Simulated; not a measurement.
**Band table of TiGa**

```yaml
crystal:
  lattice:
    - [2.79596, 0.00000, 0.00000]
    - [0.00000, 2.79596, 0.00000]
    - [0.00000, 0.00000, 3.95289]
  atoms:
    - { symbol: Ti, position: [0.50000, 0.50000, 0.50000] }
    - { symbol: Ga, position: [0.00000, 0.00000, 0.00000] }
```

Atoms are numbered in the order listed.

Structure from Materials Project entry mp-2767 (possibly hypothetical), not relaxed further.

Spin polarisation is left out, and whether a magnetic state lies lower isn't shown here.

All numbers below come from DFT, r2SCAN, all-electron LAPW, scalar-relativistic.

Numerical set-up: a Γ-centred 15×15×10 k mesh, Fermi–Dirac smearing of 0.05 eV, basis error target 0.25 meV/atom, no spin polarisation.

Path points, in fractions of the reciprocal vectors: Γ (0.000, 0.000, 0.000), X (0.000, 0.500, 0.000), M (0.500, 0.500, 0.000), Z (0.000, 0.000, 0.500), R (0.000, 0.500, 0.500), A (0.500, 0.500, 0.500). Levels in eV from the Fermi level; bands 9 to 19, counted from the lowest band of the run. The gap is zero.

```
# k(1/Å) point b9 b10 b11 b12 b13 b14 b15 b16 b17 b18 b19
0.000 Γ -15.34 -15.16 -14.95 -14.95 -14.90 -10.90 -1.78 -1.07 -0.62 2.43 2.43
0.140 - -15.33 -15.15 -14.96 -14.95 -14.91 -10.82 -1.71 -1.03 -0.69 2.44 2.54
0.281 - -15.31 -15.13 -14.98 -14.95 -14.92 -10.57 -1.54 -0.95 -0.88 2.47 2.86
0.421 - -15.28 -15.10 -15.00 -14.95 -14.94 -10.16 -1.31 -1.14 -0.92 2.51 3.00
0.562 - -15.25 -15.05 -15.04 -14.97 -14.94 -9.58 -1.42 -1.21 -1.03 2.55 2.66
0.702 - -15.23 -15.07 -14.99 -14.99 -14.94 -8.85 -1.98 -1.67 -0.82 2.35 2.60
0.843 - -15.22 -15.10 -15.01 -14.94 -14.93 -7.97 -3.15 -1.88 -0.63 2.11 2.64
0.983 - -15.21 -15.11 -15.03 -14.93 -14.91 -6.97 -4.40 -2.01 -0.50 1.96 2.67
1.124 X -15.21 -15.12 -15.03 -14.93 -14.90 -6.17 -5.30 -2.05 -0.46 1.90 2.68
1.264 - -15.19 -15.12 -15.04 -14.94 -14.90 -6.12 -5.20 -1.99 -0.36 1.76 2.52
1.405 - -15.15 -15.12 -15.07 -14.96 -14.90 -5.98 -4.93 -1.80 -0.08 1.38 2.14
1.545 - -15.12 -15.11 -15.09 -14.99 -14.89 -5.74 -4.48 -1.50 0.35 0.89 1.66
1.685 - -15.16 -15.12 -15.03 -15.02 -14.88 -5.42 -3.89 -1.11 0.37 0.83 1.19
1.826 - -15.21 -15.13 -15.07 -14.97 -14.85 -5.02 -3.17 -0.68 -0.14 0.78 1.19
1.966 - -15.25 -15.13 -15.10 -14.95 -14.81 -4.60 -2.37 -0.60 -0.25 0.47 1.15
2.107 - -15.27 -15.13 -15.12 -14.94 -14.77 -4.24 -1.56 -0.95 0.08 0.28 0.70
2.247 M -15.28 -15.13 -15.13 -14.93 -14.76 -4.09 -1.09 -1.09 0.21 0.21 0.32
2.446 - -15.26 -15.12 -15.12 -14.94 -14.79 -4.45 -1.62 -0.98 0.02 0.28 0.92
2.644 - -15.21 -15.10 -15.10 -14.95 -14.86 -5.57 -1.73 -0.71 -0.39 0.49 1.43
2.843 - -15.15 -15.07 -15.06 -14.98 -14.96 -7.00 -1.31 -0.80 -0.43 0.81 1.61
3.042 - -15.07 -15.07 -15.04 -15.03 -15.02 -8.33 -1.05 -0.89 -0.38 1.22 1.72
3.240 - -15.18 -15.07 -15.00 -15.00 -15.00 -9.43 -1.11 -0.94 -0.56 1.66 2.19
3.439 - -15.27 -15.11 -14.98 -14.97 -14.95 -10.24 -1.32 -0.98 -0.81 2.05 2.92
3.638 - -15.32 -15.15 -14.96 -14.96 -14.91 -10.74 -1.65 -1.00 -0.75 2.33 2.76
3.836 Γ -15.34 -15.16 -14.95 -14.95 -14.90 -10.90 -1.78 -1.07 -0.62 2.43 2.43
3.936 - -15.34 -15.16 -14.95 -14.95 -14.90 -10.86 -2.07 -1.06 -0.43 2.41 2.41
4.035 - -15.34 -15.16 -14.95 -14.95 -14.90 -10.75 -2.69 -1.06 -0.11 2.33 2.33
4.134 - -15.34 -15.15 -14.95 -14.95 -14.90 -10.56 -3.40 -1.05 0.16 2.22 2.22
4.234 - -15.34 -15.14 -14.95 -14.95 -14.90 -10.31 -4.13 -1.04 0.37 2.10 2.10
4.333 - -15.34 -15.14 -14.95 -14.95 -14.90 -10.03 -4.81 -1.02 0.53 1.98 1.98
4.432 - -15.34 -15.13 -14.95 -14.95 -14.90 -9.73 -5.40 -1.01 0.64 1.89 1.89
4.532 - -15.34 -15.13 -14.95 -14.95 -14.90 -9.50 -5.82 -1.01 0.71 1.83 1.83
4.631 Z -15.34 -15.13 -14.95 -14.95 -14.90 -9.41 -5.97 -1.00 0.73 1.81 1.81
4.771 - -15.33 -15.12 -14.95 -14.95 -14.91 -9.35 -5.87 -0.95 0.77 1.67 1.84
4.912 - -15.30 -15.10 -14.98 -14.94 -14.92 -9.17 -5.58 -0.81 0.88 1.24 1.91
5.052 - -15.28 -15.06 -15.02 -14.95 -14.94 -8.87 -5.12 -0.62 0.56 1.06 2.03
5.193 - -15.25 -15.06 -15.02 -14.97 -14.94 -8.45 -4.50 -0.45 -0.32 1.29 2.17
5.333 - -15.23 -15.10 -15.00 -14.97 -14.94 -7.92 -3.78 -1.33 -0.36 1.54 2.31
5.474 - -15.22 -15.13 -15.02 -14.94 -14.92 -7.30 -2.99 -2.36 -0.45 1.74 2.31
5.614 - -15.21 -15.16 -15.03 -14.94 -14.89 -6.70 -3.23 -2.21 -0.75 1.84 2.16
5.755 R -15.20 -15.16 -15.04 -14.94 -14.88 -6.40 -3.62 -1.71 -1.08 1.87 2.11
5.895 - -15.19 -15.16 -15.05 -14.94 -14.88 -6.34 -3.59 -1.76 -0.95 1.89 2.19
6.036 - -15.16 -15.14 -15.07 -14.96 -14.88 -6.13 -3.49 -1.92 -0.57 1.94 2.42
6.176 - -15.15 -15.11 -15.08 -14.99 -14.87 -5.79 -3.34 -2.14 0.04 2.02 2.48
6.316 - -15.15 -15.13 -15.02 -15.00 -14.86 -5.31 -3.19 -2.38 0.84 2.11 2.57
6.457 - -15.19 -15.12 -15.05 -14.94 -14.84 -4.70 -3.05 -2.62 1.77 2.23 2.25
6.597 - -15.22 -15.11 -15.08 -14.90 -14.81 -3.99 -2.96 -2.81 1.23 2.25 2.85
6.738 - -15.24 -15.11 -15.10 -14.89 -14.77 -3.27 -2.94 -2.91 0.24 2.32 3.79
6.878 A -15.25 -15.10 -15.10 -14.88 -14.76 -2.98 -2.89 -2.89 -0.25 2.34 4.30
7.077 - -15.24 -15.10 -15.10 -14.89 -14.79 -3.70 -2.90 -2.74 0.60 2.30 3.52
7.276 - -15.19 -15.09 -15.08 -14.91 -14.86 -5.06 -2.75 -2.30 2.07 2.16 2.44
7.474 - -15.13 -15.08 -15.06 -14.96 -14.94 -6.36 -2.84 -1.62 1.45 1.94 2.14
7.673 - -15.08 -15.07 -15.05 -15.03 -14.98 -7.46 -3.46 -0.76 0.60 1.64 1.90
7.871 - -15.18 -15.04 -15.02 -15.00 -14.99 -8.32 -4.37 -0.09 0.17 1.31 1.77
8.070 - -15.26 -15.08 -14.98 -14.97 -14.94 -8.93 -5.21 -0.59 1.01 1.01 1.75
8.269 - -15.32 -15.11 -14.96 -14.95 -14.91 -9.29 -5.77 -0.90 0.81 1.60 1.79
8.467 Z -15.34 -15.13 -14.95 -14.95 -14.90 -9.41 -5.97 -1.00 0.73 1.81 1.81
8.639 - -15.33 -15.12 -14.96 -14.95 -14.91 -9.44 -5.72 -0.96 0.74 1.70 1.86
8.811 - -15.31 -15.10 -14.98 -14.95 -14.92 -9.47 -5.05 -0.84 0.61 1.57 1.98
8.983 - -15.28 -15.07 -15.01 -14.95 -14.94 -9.38 -4.14 -0.72 0.11 1.78 2.16
9.155 - -15.25 -15.05 -15.03 -14.97 -14.94 -9.10 -3.18 -0.94 -0.37 2.31 2.33
9.327 - -15.23 -15.08 -14.99 -14.98 -14.94 -8.60 -2.51 -1.74 -0.53 2.36 2.55
9.500 - -15.22 -15.10 -15.01 -14.94 -14.93 -7.88 -3.14 -1.94 -0.58 2.13 2.61
9.672 - -15.21 -15.12 -15.03 -14.93 -14.91 -6.96 -4.38 -2.00 -0.50 1.96 2.66
9.844 X -15.21 -15.12 -15.03 -14.93 -14.90 -6.17 -5.30 -2.05 -0.46 1.90 2.68
```

Time and hardware: the run behind this (2 atoms in its input) took 66 s on one thread (processor not recorded). The program was a development build.
